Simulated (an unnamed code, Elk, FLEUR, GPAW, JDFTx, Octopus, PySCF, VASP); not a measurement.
## One calculation of Si, 8 ways

```
CELL_PARAMETERS angstrom
0.00000 2.72185 2.72185
2.72185 0.00000 2.72185
2.72185 2.72185 0.00000
ATOMIC_POSITIONS crystal
Si 0.50000 0.50000 0.50000
Si 0.75000 0.75000 0.75000
```

Alike in all runs: functional PBEsol; k mesh 8 × 8 × 8; occupations fermi-dirac, width 0.05 eV; no spin polarisation; no spin-orbit coupling. Pressure is positive in compression and, in plane waves, holds the error of the finite cutoff.

```
                                        program and potentials  plane-wave cutoff (eV)                                  notes  band gap (eV)  pressure (GPa)
JDFTx, PseudoDojo-SR-PBEsol-0.4.1-standard with smoothed tails                     490                                      -           0.52           -0.64
           Octopus, pseudodojo_pbesol (PseudoDojo 0.4, PBEsol)                       -                                      -           0.52               -
                                    FLEUR, all-electron, FLAPW                       -                                      -           0.52               -
               unnamed, all-electron LAPW, scalar-relativistic                       -                                      -           0.52           -0.56
       PySCF, DZVP-MOLOPT-SR/GTH-PBE (potentials made for PBE)                       -  atomic basis; potentials made for PBE           0.56               -
                                VASP, PBE PAW files Si, 520 eV                     520                potentials made for PBE           0.51           -0.40
             GPAW, PAW data sets generated for this functional                     600                                      -           0.52           -0.27
                         Elk, all-electron APW+lo, large basis                       -                                      -           0.52               -
```

The band gap spans 0.51 (VASP, PBE PAW files Si, 520 eV) to 0.56 eV (PySCF, DZVP-MOLOPT-SR/GTH-PBE (potentials made for PBE)), with all-electron results at 0.52. The pressure spans -0.64 (JDFTx, PseudoDojo-SR-PBEsol-0.4.1-standard with smoothed tails) to -0.27 GPa (GPAW, PAW data sets generated for this functional), with all-electron results at -0.56. The gap is indirect and read on the mesh alone. Rows in atomic bases carry the error of their basis and grid, which can be large.

The functional is the same throughout but for its coding, so the spread measures potentials, basis and numerics; runs on potential files found faulty are left out.

The runs:

- JDFTx: on 1 thread of an Intel Xeon 6975P-C (Granite Rapids), started by `jdftx -c 1 -i Si.in -o Si.out`.
- Octopus: on 1 thread of an AMD EPYC 7R43 (Zen 3), started by `OMP_NUM_THREADS=1 octopus > out.log`.
- FLEUR: on 1 thread of an Arm Neoverse V2, started by `inpgen -f crystal.txt -profile fastHighL; fleur_MPI`.
- unnamed code: 9.1 s of wall time on 1 thread of an Intel Xeon at 2.5 GHz (Skylake/Cascade Lake), started by `dft run input.yaml --threads 1 --pin off --max-ram 3072MiB --backend cpu --events-out ev --progress --plain --runs-dir out`.
- PySCF: on 2 threads of an AMD EPYC (Zen 3), started by `OMP_NUM_THREADS=2 python -u run.py > log`.
- VASP: on 1 core of an Intel Xeon Platinum 8375C (Ice Lake), started by `mpirun -np 1 vasp_std > vasp.out`.
- GPAW: on 1 thread of an Arm Neoverse V2, started by `gpaw-setup -f PBEsol Si; OMP_NUM_THREADS=1 python run.py`.
- Elk: on 4 threads of an Intel Xeon at 2.5 GHz (Skylake/Cascade Lake), started by `OMP_NUM_THREADS=4 elk`.

Each run was timed once on a host shared with other jobs, which can slow it. A time includes anything else that the run computed. The unnamed code was a development build.
